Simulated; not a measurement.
Task: the levels without and with spin-orbit coupling of BaO, space group P6_3mc, with the program's Python interface. Give the script and its output. Use (first run): PBEsol, PAW, the default cutoff (420 eV here), 6×6×4 k-points, fixed occupations.

Contents of `bao.xyz`:
```text
4
Lattice="4.36115605 0.0 0.0 -2.18057802 3.77687193 0.0 0.0 0.0 6.605576" Properties=species:S:1:pos:R:3 pbc="T T T"
Ba    2.18057805    1.25895730    3.23652747
Ba   -0.00000002    2.51791463    6.53931547
O     2.18057805    1.25895730    5.84613953
O    -0.00000002    2.51791463    2.54335153
```

Script `bao_soc.py`:
```python
import dft as az

structure = az.Crystal.from_extxyz("bao.xyz")

setup = (
    structure.calculation()
    .functional("pbesol")
    .kpoints(6, 6, 4)
    .occupations("fixed")
    .band_table()
)
for label, variant in (("scalar-relativistic", setup), ("spin-orbit", setup.spin(soc=True))):
    r = variant.run(threads=1, backend="cpu").report
    zero = r["band_edges_ev"][0] if r.get("band_edges_ev") else r["fermi_energy_ev"]
    near = [round(e - zero, 3) for e in r["eigenvalues_ev"][0] if abs(e - zero) < 3]
    print(label)
    print("  band edges (eV):", [round(e, 3) for e in r.get("band_edges_ev") or []] or "none reported")
    print("  levels at k =", r["kpoints_frac"][0], "within 3 eV of the zero:", near)
```

```console
$ python bao_soc.py
DeckWarning: basis.ecutwfc = 420 eV, auto-derived from the records' recommended cutoffs: set by Ba (normal level)
scalar-relativistic
  band edges (eV): [5.691, 7.685]
  levels at k = [0.0, 0.0, 0.0] within 3 eV of the zero: [-1.326, -1.326, -1.075, -0.914, -0.914, -0.42, 1.993]
spin-orbit
  band edges (eV): [5.697, 7.683]
  levels at k = [0.0, 0.0, 0.0] within 3 eV of the zero: [-1.347, -1.347, -1.322, -1.322, -1.081, -1.081, -0.967, -0.967, -0.885, -0.885, -0.42, -0.42, 1.986, 1.986]
```
(Warnings from the package without file and line, repeats left out.)

Reading the output:
- The computed bands are complete only to about 4.5 eV above the Fermi level.
- This cell is a computed structure, which may not be the phase found in nature.
- Gaps and levels are Kohn-Sham values on a finite set of k-points.
- With spin-orbit coupling each level holds one electron and, with inversion or at time-reversal points, comes in pairs; a window in energy can cut a split set.
- Run time: 40 s on 1 thread of Arm Neoverse V1 (shared host), peak memory 0.64 GiB.
